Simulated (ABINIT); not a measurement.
# GaP (P1) in ABINIT: convergence with cutoff

Aim: find how far cutoff must go before the results for GaP settle, at PBE. This setting moves, with any that are tied to it; all else stays.

Program: ABINIT 10.8.3 (patched build). These are calculated values, not measurements. Logs are shortened: lines on timing, memory, paths and dates and some standing lists are left out, and cuts for length are marked. The log counts tension as positive stress, the text compression.

### Step 1. The cell of the first run

The typed cell holds 2 atoms: a = 3.854 Å, b = 3.854 Å, c = 3.854 Å, α = 60.00°, β = 60.00°, γ = 60.00°.

The cell isn't the ideal one: atoms moved at random, drawn with an rms of 0.05 Å.

### Step 2. With cutoff 9.5 Ha

run.abi reads:

```
# Pseudopotentials
pp_dirpath "./"
pseudos "Ga.hgh, P.hgh"

# Structure
acell 3*1.0 Angstrom
rprim
     0.0000000000     2.7252500000     2.7252500000
     2.7252500000     0.0000000000     2.7252500000
     2.7252500000     2.7252500000     0.0000000000
ntypat 2
znucl 31 15
natom 2
typat 1 2
xred
    -0.0013860000    -0.0157230000     0.0174070000
     0.7476240000     0.7471280000     0.7528140000
chkprim 0
chksymtnons 0
tolsym 1.0e-6

# Plane-wave basis
ecut 9.5

# k points
kptopt 1
ngkpt 8 8 8
nshiftk 1
shiftk 0.0 0.0 0.0

# Exchange and correlation
ixc 11

# Bands and occupations
nband 8
occopt 4
tsmear 0.1 eV

# SCF cycle
nstep 100
tolvrs 1.0e-10

# Output
iomode 3
prtwf 0
prtden 0
prteig 0
prtebands 0
enunit 2
```

Potentials or basis: HGH LDA.

On the command line:

```sh
$ abinit run.abi > log 2>&1
```

run.abo:

```text
.Version 10.8.3 of ABINIT
 Symmetries : space group P1 (#  1); Bravais aP (primitive triclinic)
================================================================================
 Values of the parameters that define the memory need of the present run
     intxc =       0    ionmov =       0      iscf =       7    lmnmax =       6
     lnmax =       6     mgfft =      24  mpssoang =       3    mqgrid =    3001
     natom =       2  nloc_mem =       1    nspden =       1   nspinor =       1
    nsppol =       1      nsym =       1    n1xccc =       0    ntypat =       2
    occopt =       4   xclevel =       2
       mpw =         391          nfft =       13824          nkpt =         260
================================================================================
================================================================================

--------------------------------------------------------------------------------
------------- Echo of variables that govern the present computation ------------
--------------------------------------------------------------------------------
 -outvars: echo values of preprocessed input variables --------
            acell      1.8897261259E+00  1.8897261259E+00  1.8897261259E+00 Bohr
              amu      6.97230000E+01  3.09737620E+01
          chkprim           0
      chksymtnons           0
             ecut      9.50000000E+00 Hartree
           enunit           2
                       outvar_i_n : Printing only first  50 k-points.
              ixc          11
                       outvar_i_n : Printing only first  50 k-points.
         kptrlatt        8    0    0      0    8    0      0    0    8
          kptrlen      5.82653287E+01
            natom           2
            nband           8
            ngfft          24      24      24
             nkpt         260
            nstep         100
             nsym           1
           ntypat           2
                       prtocc : prtvol=0, do not print more k-points.
           occopt           4
           prtden           0
        prtebands           0
           prteig           0
            prtwf           0
            rprim      0.0000000000E+00  2.7252500000E+00  2.7252500000E+00
                       2.7252500000E+00  0.0000000000E+00  2.7252500000E+00
                       2.7252500000E+00  2.7252500000E+00  0.0000000000E+00
          spgroup           1
           tolsym      1.00000000E-06
           tolvrs      1.00000000E-10
           tsmear      3.67493222E-03 Hartree
            typat      1  2
                       outvars : Printing only first  50 k-points.
           xangst      4.5893210000E-03  4.3661230250E-02 -4.6626302250E-02
                       4.0877169355E+00  4.0890686595E+00  4.0735728880E+00
            xcart      8.6725597939E-03  8.2507767493E-02 -8.8110941516E-02
                       7.7246654883E+00  7.7272198765E+00  7.6979371122E+00
             xred     -1.3860000000E-03 -1.5723000000E-02  1.7407000000E-02
                       7.4762400000E-01  7.4712800000E-01  7.5281400000E-01
            znucl       31.00000   15.00000

================================================================================

 chkinp: Checking input parameters for consistency.

================================================================================
== DATASET  1 ==================================================================

--- !DatasetInfo
iteration_state: {dtset: 1, }
dimensions: {natom: 2, nkpt: 260, mband: 8, nsppol: 1, nspinor: 1, nspden: 1, mpw: 391, }
cutoff_energies: {ecut:   9.5, pawecutdg:  -1.0, }
electrons: {nelect:   8.00000000E+00, charge:   0.00000000E+00, occopt:   4.00000000E+00, tsmear:   3.67493222E-03, }
meta: {optdriver: 0, ionmov: 0, optcell: 0, iscf: 7, paral_kgb: 0, }
...

 Exchange-correlation functional for the present dataset will be:
  GGA: Perdew-Burke-Ernzerhof functional - ixc=11
  J.P.Perdew, K.Burke, M.Ernzerhof, PRL 77, 3865 (1996)

[... 68 lines left out ...]
- [  0.0000000,   5.1499761,   5.1499761, ]
- [  5.1499761,   0.0000000,   5.1499761, ]
- [  5.1499761,   5.1499761,   0.0000000, ]
lattice_lengths: [   7.28317,    7.28317,    7.28317, ]
lattice_angles: [ 60.000,  60.000,  60.000, ] # degrees, (23, 13, 12)
lattice_volume:   2.7317795E+02
convergence: {deltae: -1.069E-12, res2:  9.026E-11, residm:  8.503E-09, diffor: null, }
etotal    :  -8.91978828E+00
entropy   :   0.00000000E+00
fermie    :   1.93595397E-01
cartesian_stress_tensor: # hartree/bohr^3
- [  3.02527244E-04,  -1.97242668E-05,   2.55706567E-05, ]
- [ -1.97242668E-05,   3.04188254E-04,   6.44949015E-06, ]
- [  2.55706567E-05,   6.44949015E-06,   3.03484945E-04, ]
pressure_GPa:  -8.9263E+00
xred      :
- [ -1.3860E-03,  -1.5723E-02,   1.7407E-02, Ga]
- [  7.4762E-01,   7.4713E-01,   7.5281E-01,  P]
cartesian_forces: # hartree/bohr
- [ -1.55595492E-03,  -7.52479262E-03,   5.78881949E-03, ]
- [  1.55595492E-03,   7.52479262E-03,  -5.78881949E-03, ]
force_length_stats: {min:   9.62049535E-03, max:   9.62049535E-03, mean:   9.62049535E-03, }
...

 Integrated electronic density in atomic spheres:
 ------------------------------------------------
 Atom  Sphere_radius  Integrated_density
    1        2.00000          1.11296007
    2        2.00000          2.79618340
================================================================================

 ----iterations are completed or convergence reached----

 Mean square residual over all n,k,spin=   20.211E-12; max=  85.025E-10
 reduced coordinates (array xred) for    2 atoms
      -0.001386000000     -0.015723000000      0.017407000000
       0.747624000000      0.747128000000      0.752814000000
 rms dE/dt=  3.0233E-02; max dE/dt=  4.6765E-02; dE/dt below (all hartree)
    1       0.008971496410     -0.021764868869      0.046765073040
    2      -0.008908943967      0.021833434047     -0.046766192987

 cartesian coordinates (angstrom) at end:
    1      0.00458932100000     0.04366123025000    -0.04662630225000
    2      4.08771693550000     4.08906865950000     4.07357288800000

 cartesian forces (hartree/bohr) at end:
    1     -0.00155595491896    -0.00752479261889     0.00578881948584
    2      0.00155595491896     0.00752479261889    -0.00578881948584
 frms,max,avg= 5.5543956E-03 7.5247926E-03  -2.375E-07  3.462E-07 -6.419E-06 h/b

 cartesian forces (eV/Angstrom) at end:
    1     -0.08001041888713    -0.38694039405631     0.29767306641113
    2      0.08001041888713     0.38694039405631    -0.29767306641113
 frms,max,avg= 2.8561850E-01 3.8694039E-01  -1.221E-05  1.780E-05 -3.301E-04 e/A
 length scales=  1.889726125908  1.889726125908  1.889726125908 bohr
              =  1.000000000000  1.000000000000  1.000000000000 angstroms
 Fermi (or HOMO) energy (hartree) =   0.19360   Average Vxc (hartree)=  -0.31975
 Eigenvalues (hartree) for nkpt= 260  k points:
 kpt#   1, nband=  8, wtk=  0.00195, kpt=  0.0000  0.0000  0.0000 (reduced coord)
  -0.28559    0.16055    0.16855    0.17412    0.23859    0.31212    0.31475    0.31960
      occupation numbers for kpt#   1
   2.00000    2.00000    2.00000    2.00000    0.00000    0.00000    0.00000    0.00000
 prteigrs : prtvol=0 or 1, do not print more k-points.

 Fermi (or HOMO) energy (eV) =   5.26800   Average Vxc (eV)=  -8.70095
 Eigenvalues (   eV  ) for nkpt= 260  k points:
 kpt#   1, nband=  8, wtk=  0.00195, kpt=  0.0000  0.0000  0.0000 (reduced coord)
  -7.77137    4.36873    4.58655    4.73814    6.49236    8.49318    8.56483    8.69664
 prteigrs : prtvol=0 or 1, do not print more k-points.

--- !EnergyTerms
iteration_state     : {dtset: 1, }
comment             : Components of total free energy in Hartree
kinetic             :  3.46119949534448E+00
hartree             :  8.93340014298266E-01
xc                  : -2.50645103793112E+00
Ewald energy        : -8.73395923213799E+00
psp_core            :  9.92051682539629E-02
local_psp           : -3.72665811186279E+00
non_local_psp       :  1.59353542108867E+00
internal            : -8.91978828294651E+00
'-kT*entropy'       :  7.72821558809073E-16
total_energy        : -8.91978828294651E+00
total_energy_eV     : -2.42719804199633E+02
band_energy         : -1.43011747412890E-01
...

 Cartesian components of stress tensor (hartree/bohr^3)
  sigma(1 1)=  3.02527244E-04  sigma(3 2)=  6.44949015E-06
  sigma(2 2)=  3.04188254E-04  sigma(3 1)=  2.55706567E-05
  sigma(3 3)=  3.03484945E-04  sigma(2 1)= -1.97242668E-05

-Cartesian components of stress tensor (GPa)         [Pressure= -8.9263E+00 GPa]
- sigma(1 1)=  8.90065881E+00  sigma(3 2)=  1.89750551E-01
- sigma(2 2)=  8.94952741E+00  sigma(3 1)=  7.52314694E-01
- sigma(3 3)=  8.92883534E+00  sigma(2 1)= -5.80307963E-01

== END DATASET(S) ==============================================================
================================================================================

 -outvars: echo values of variables after computation  --------
            acell      1.8897261259E+00  1.8897261259E+00  1.8897261259E+00 Bohr
           etotal     -8.9197882829E+00
            fcart     -1.5559549190E-03 -7.5247926189E-03  5.7888194858E-03
                       1.5559549190E-03  7.5247926189E-03 -5.7888194858E-03
            rprim      0.0000000000E+00  2.7252500000E+00  2.7252500000E+00
                       2.7252500000E+00  0.0000000000E+00  2.7252500000E+00
                       2.7252500000E+00  2.7252500000E+00  0.0000000000E+00
           strten      3.0252724380E-04  3.0418825401E-04  3.0348494472E-04
                       6.4494901463E-06  2.5570656703E-05 -1.9724266766E-05
           xangst      4.5893210000E-03  4.3661230250E-02 -4.6626302250E-02
                       4.0877169355E+00  4.0890686595E+00  4.0735728880E+00
             xred     -1.3860000000E-03 -1.5723000000E-02  1.7407000000E-02
                       7.4762400000E-01  7.4712800000E-01  7.5281400000E-01
 Calculation completed.
```

Wall time 20 s (1 thread of Arm Neoverse V2, shared host); peak memory 0.07 GiB.

Results:

```
Free energy                                           : -242.7198 eV
Largest force                                         : 0.495 eV/Å
Band gap on the k mesh                                : 1.52 eV, indirect (least direct gap 1.75 eV)
Valence electrons inside the program's atomic spheres : Ga 1.11; P 2.80
```

### Step 3. With cutoff 12 Ha

run.abi: that of step 2 with these lines changed.

```diff
@@ -22,3 +22,3 @@
 # Plane-wave basis
-ecut 9.5
+ecut 12.0
```

Potentials or basis: HGH LDA.

On the command line:

```sh
$ abinit run.abi > log 2>&1
```

Run time: 22 s. Hardware: 1 thread of Arm Neoverse V2, shared host; peak memory 0.07 GiB.

It converged, with:

```
Free energy                                           : -243.0003 eV
Largest force                                         : 0.491 eV/Å
Band gap on the k mesh                                : 1.48 eV, indirect (least direct gap 1.68 eV)
Valence electrons inside the program's atomic spheres : Ga 1.11; P 2.80
```

### Step 4. With cutoff 14.5 Ha

run.abi: that of step 3 with these lines changed.

```diff
@@ -22,3 +22,3 @@
 # Plane-wave basis
-ecut 12.0
+ecut 14.5
```

On the command line:

```sh
$ abinit run.abi > log 2>&1
```

Wall time 34 s (1 thread of Arm Neoverse V2, shared host); peak memory 0.08 GiB.

Results (log left out):

- Free energy: -243.1148 eV
- Largest force: 0.495 eV/Å
- Band gap on the k mesh: 1.48 eV, indirect (least direct gap 1.67 eV)
- Valence electrons inside the program's atomic spheres: Ga 1.11; P 2.79

### Step 5. With cutoff 17 Ha

run.abi: that of step 4 with these lines changed.

```diff
@@ -22,3 +22,3 @@
 # Plane-wave basis
-ecut 14.5
+ecut 17.0
```

On the command line:

```sh
$ abinit run.abi > log 2>&1
```

Run time: 47 s. Hardware: 1 thread of Arm Neoverse V2, shared host; peak memory 0.09 GiB.

Results (log left out):

| Property | Result |
| --- | --- |
| Free energy | -243.1627 eV |
| Largest force | 0.494 eV/Å |
| Band gap on the k mesh | 1.48 eV, indirect (least direct gap 1.67 eV) |
| Valence electrons inside the program's atomic spheres | Ga 1.11; P 2.81 |

### Step 6. With cutoff 20.5 Ha

run.abi: that of step 5 with these lines changed.

```diff
@@ -22,3 +22,3 @@
 # Plane-wave basis
-ecut 17.0
+ecut 20.5
```

Potentials or basis: HGH LDA.

On the command line:

```sh
$ abinit run.abi > log 2>&1
```

Wall time 53 s (1 thread of Arm Neoverse V2, shared host); peak memory 0.1 GiB.

Results (log left out):

```yaml
Free_energy: -243.1889 eV
Pressure: -5.2 GPa
Largest_force: 0.493 eV/Å
Band_gap_on_the_k_mesh: 1.48 eV, indirect (least direct gap 1.67 eV)
Valence_electrons_inside_the_program's_atomic_spheres: Ga 1.11; P 2.81
```

### Step 7. With cutoff 24 Ha

run.abi: that of step 6 with these lines changed.

```diff
@@ -22,3 +22,3 @@
 # Plane-wave basis
-ecut 20.5
+ecut 24.0
```

On the command line:

```sh
$ abinit run.abi > log 2>&1
```

Wall time 82 s (1 thread of Arm Neoverse V2, shared host); peak memory 0.11 GiB.

Results (log left out):

```
Free energy                                           : -243.1998 eV
Pressure                                              : -5.1 GPa
Largest force                                         : 0.493 eV/Å
Band gap on the k mesh                                : 1.48 eV, indirect (least direct gap 1.68 eV)
Valence electrons inside the program's atomic spheres : Ga 1.11; P 2.79
```

### Step 8. With cutoff 27.5 Ha

run.abi: that of step 7 with these lines changed.

```diff
@@ -22,3 +22,3 @@
 # Plane-wave basis
-ecut 24.0
+ecut 27.5
```

On the command line:

```sh
$ abinit run.abi > log 2>&1
```

Wall time 88 s (1 thread of Arm Neoverse V2, shared host); peak memory 0.12 GiB.

Results (log left out):

* Free energy: -243.2053 eV
* Pressure: -5.0 GPa
* Largest force: 0.493 eV/Å
* Band gap on the k mesh: 1.49 eV, indirect (least direct gap 1.68 eV)
* Valence electrons inside the program's atomic spheres: Ga 1.11; P 2.79

### Step 9. With cutoff 32.5 Ha

run.abi: that of step 8 with these lines changed.

```diff
@@ -22,3 +22,3 @@
 # Plane-wave basis
-ecut 27.5
+ecut 32.5
```

Potentials or basis: HGH LDA.

On the command line:

```sh
$ abinit run.abi > log 2>&1
```

It took 2 min on 1 thread of Arm Neoverse V2, shared host; peak memory 0.15 GiB.

Results (log left out):

```
Free energy                                           : -243.2087 eV
Pressure                                              : -5.0 GPa
Largest force                                         : 0.493 eV/Å
Band gap on the k mesh                                : 1.49 eV, indirect (least direct gap 1.68 eV)
Valence electrons inside the program's atomic spheres : Ga 1.11; P 2.81
```

### Step 10. With cutoff 38.5 Ha

run.abi: that of step 9 with these lines changed.

```diff
@@ -22,3 +22,3 @@
 # Plane-wave basis
-ecut 32.5
+ecut 38.5
```

On the command line:

```sh
$ abinit run.abi > log 2>&1
```

Wall time 3 min (1 thread of Arm Neoverse V2, shared host); peak memory 0.18 GiB.

It converged, with:

| Property | Result |
| --- | --- |
| Free energy | -243.2101 eV |
| Pressure | -5.0 GPa |
| Largest force | 0.493 eV/Å |
| Band gap on the k mesh | 1.49 eV, indirect (least direct gap 1.68 eV) |
| Valence electrons inside the program's atomic spheres | Ga 1.11; P 2.80 |

### Step 11. Result

```tsv
cutoff	energy less the tightest run (meV/atom)	largest force (eV/Å)	gap on the mesh (eV)	SCF cycles	CPU time (s)	peak memory (GiB)
9.5 Ha	245.16	0.495	1.518	9	20	0.07
12 Ha	104.92	0.491	1.484	9	22	0.07
14.5 Ha	47.67	0.495	1.481	10	34	0.08
17 Ha	23.74	0.494	1.483	10	47	0.09
20.5 Ha	10.64	0.493	1.485	10	53	0.1
24 Ha	5.14	0.493	1.485	10	82	0.11
27.5 Ha	2.41	0.493	1.485	10	88	0.12
32.5 Ha	0.70	0.493	1.485	10	120	0.15
38.5 Ha	0.00	0.493	1.485	10	180	0.18
```

Against the tightest run, the energy stays within 1 meV/atom from 32.5 Ha on; the largest force stays within 0.005 eV/Å from 9.5 Ha on; the gap on the mesh stays within 0.01 eV from 12 Ha on. The tightest run that finished is the yardstick and may itself not be fully converged.

Caveats: the potentials were made for another functional, which shifts forces and pressure; HGH potentials are hard and often keep d shells in the core, so these values are rough.
